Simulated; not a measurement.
**TaCuN2 under changes of volume**

One of the cells (12.377 Å³/atom); the others are scaled copies at fixed shape and fractional positions:

```xyz
4
Lattice="1.5680 0.9053 5.8127 -1.5680 0.9053 5.8127 0.0000 -1.8106 5.8127" Properties=species:S:1:pos:R:3 pbc="T T T"
Ta    0.0000    0.0000    8.7190
Cu    0.0000    0.0000    0.0000
N     0.0000    0.0000   15.3629
N     0.0000    0.0000    2.0751
```

- Program: an electronic-structure code
- Functional: LDA
- Potentials or basis: built-in PAW
- Cutoff: 420 eV (not typed: the program's choice for these potentials)
- k mesh: 10 × 10 × 10
- Occupations: fermi-dirac, width 0.05 eV
- Spin: no spin polarisation

| volume (Å³/atom) | energy over the lowest point (meV/atom) | pressure (GPa) | largest force (eV/Å) |
| --- | --- | --- | --- |
| 11.634 | 123.02 | 30.9 | 7.730 |
| 11.881 | ? | ? | ? |
| 12.129 | 48.00 | 18.0 | 6.755 |
| 12.377 | 24.47 | 12.5 | 6.309 |
| 12.624 | 9.14 | 7.4 | 5.887 |
| 12.872 | 1.22 | 2.9 | 5.489 |
| 13.119 | 0.00 | -1.3 | 5.113 |

What does the run at 11.881 Å³/atom give?

Energy over the lowest point 80.52 meV/atom; pressure 24.2 GPa; largest force 7.228 eV/Å.

Worked out: A Birch-Murnaghan fit of order 3 (a polynomial in V^(-2/3)) to the other rows has its minimum at 13.04 Å³/atom with B0 = V·E''(V) = 214 GPa and B' = 4.1 at fixed shape and positions, which overstates the stiffness. It gives 80.61 meV/atom at 11.881 Å³/atom, against the run's 80.52, and -dE/dV = 24.2 GPa, against 24.2.

Energies are extrapolated to zero smearing.

Caveats: the PAW data sets come from PBE, with cores solved anew for the run's functional, which leaves a small shift of forces and pressure; forces of over 1 eV/Å show positions far from the minimum, so gaps and moduli don't describe the material at rest.

Cost: 7 timed runs behind this (LDA single point; inputs of 4 atoms) needed 6.2 to 10 s of wall time each (median 6.7 s), on 2 threads of Arm Neoverse N1. Launch command: `dft run input.yaml --threads 2 --pin off --max-ram 5632MiB --backend cpu --events-out ev --progress --plain --runs-dir out`. The hosts were shared with other jobs. The program was a development build.
